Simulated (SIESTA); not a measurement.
The system is VO2.

```
V O
1.0
     4.47875    0.00000    0.00000
     0.00000    4.52951    0.00000
     0.00000    0.00000    3.03751
V O
2 4
Direct
  0.50000 0.50000 0.00000
  0.00000 0.00000 0.50000
  0.79027 0.19167 0.00000
  0.20973 0.80833 0.00000
  0.70973 0.69167 0.50000
  0.29027 0.30833 0.50000
```

The cell is a database's computed one.

Base run:

```yaml
Program: SIESTA 5.4.2
Functional: PBE
Potentials_or_basis: PseudoDojo 0.4 standard (PBE files)
Basis: DZP (energy shift 0.002 Ry)
Grid_cutoff: 800 Ry
Energy_shift: 0.002 Ry
k_mesh: 4 × 4 × 6
Occupations: fermi-dirac, width 0.05 eV
Spin: collinear spin, ferromagnetic start
Starting_moments: "[2.0, 2.0, 0.0, 0.0, 0.0, 0.0] μB"
```

Its results: band gap on the k mesh none (metal or under the smearing width); pressure -6.1 GPa; net moment 2.00 μB per cell; site moments V +1.23; O -0.12 μB; largest force 0.276 eV/Å.

Question: After a change of settings the same cell gave: band gap on the k mesh none (metal or under the smearing width); pressure -12.0 GPa; net moment 2.00 μB per cell; site moments V +1.20; O -0.10 μB; largest force 0.290 eV/Å. Which change was it?
A. functional from PBE to vdW-DF-cx
B. functional from PBE to AM05; potentials or basis from PseudoDojo 0.4 standard (PBE files) to PseudoDojo 0.4 standard (PBEsol files)
C. basis from DZP (energy shift 0.002 Ry) to TZP (energy shift 0.002 Ry)

Answer: A.

Caveats: semicore shells carry a single zeta, which can move pressures by several GPa and volumes by a few percent; the basis of atomic orbitals isn't converged, which shifts pressures, moduli and gaps; semilocal functionals often make such compounds metallic where correlation or magnetic order opens a gap, which also shifts bond lengths; the potentials were made for another functional, which shifts forces and pressure (some runs).

Wall-clock times with 6 atoms in the input: AM05 band structure, 3.7 min on one thread of Arm Neoverse V2; vdW-DF-cx band structure, 4.3 min on one thread of Arm Neoverse V2; PBE band structure (2 runs), 4.2 to 5.9 min each on one thread of Arm Neoverse V1. Launch command of the longest: `siesta VO2.fdf > VO2.out 2>&1`. Each time covers all that its run computed. The hosts were shared with other jobs.
